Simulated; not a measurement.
# SbAs: frozen-core PAW against all-electron methods

```
CELL_PARAMETERS angstrom
2.01275 1.16206 3.61233
-2.01275 1.16206 3.61233
0.00000 -2.32412 3.61233
ATOMIC_POSITIONS crystal
Sb 0.50000 0.50000 0.50000
As 0.00000 0.00000 0.00000
```

Atoms are numbered in the order listed.

The cell is COD entry 9001315, as deposited and not checked against the literature; nothing was relaxed.

No spin–orbit coupling, which matters for the heavy atoms here.

Methods: DFT, PBE, PAW with the program's default frozen-core files, scalar-relativistic; DFT, PBE, all-electron PAW with datasets made for the crystal, scalar-relativistic; DFT, PBE, all-electron LAPW, scalar-relativistic.

For PAW: a Γ-centred 11×11×11 k mesh, Fermi–Dirac smearing of 0.05 eV, cutoff 420 eV, no spin polarisation. The crystal-made all-electron datasets (AE datasets) take a cutoff of 180 eV at this cell. LAPW targets a basis error of 1 meV/atom. The runs share mesh, smearing and spin set-up. Plane-wave (PAW) pressures include the program's estimate of the Pulay term.

Stress and pressure are positive in compression.

No spin–orbit coupling: at heavy atoms the gradients can be off by tens of per cent for that reason.

In a metal, gradients converge slowly with the k mesh: the values move by tens of per cent from one mesh to another, at times in sign, so only the comparison on one mesh counts.

Levels count from the Fermi level.

```
                             quantity     PAW  AE datasets    LAPW
                       pressure (GPa)   -1.07        -1.07   -1.06
                      stress xx (GPa)    0.24         0.24    0.25
                      stress zz (GPa)   -3.68        -3.68   -3.67
       highest filled level at L (eV)  -0.025       -0.025  -0.026
       highest filled level at Γ (eV)  -1.260       -1.261  -1.261
         lowest empty level at Γ (eV)   3.567        3.566   3.566
      highest filled level at H0 (eV)  -0.061       -0.060  -0.060
        lowest empty level at H0 (eV)   0.325        0.324   0.324
field gradient Vzz at Sb1 (10²¹ V/m²)    2.53         2.47       –
field gradient Vzz at As2 (10²¹ V/m²)    4.18         4.17       –
```

PAW's pressure differs from the LAPW value by about 0.01 GPa or less.

Cost: 3 timed runs behind this (inputs of 2 atoms) needed 9.5 to 32 s of wall time each, on one thread of Intel Xeon Platinum 8488C (Sapphire Rapids). Launch command: `dft run input.yaml --threads 1 --pin off --max-ram 2048MiB --backend cpu --events-out ev --progress --plain --runs-dir out`. The hosts were shared, and the program was a development build.
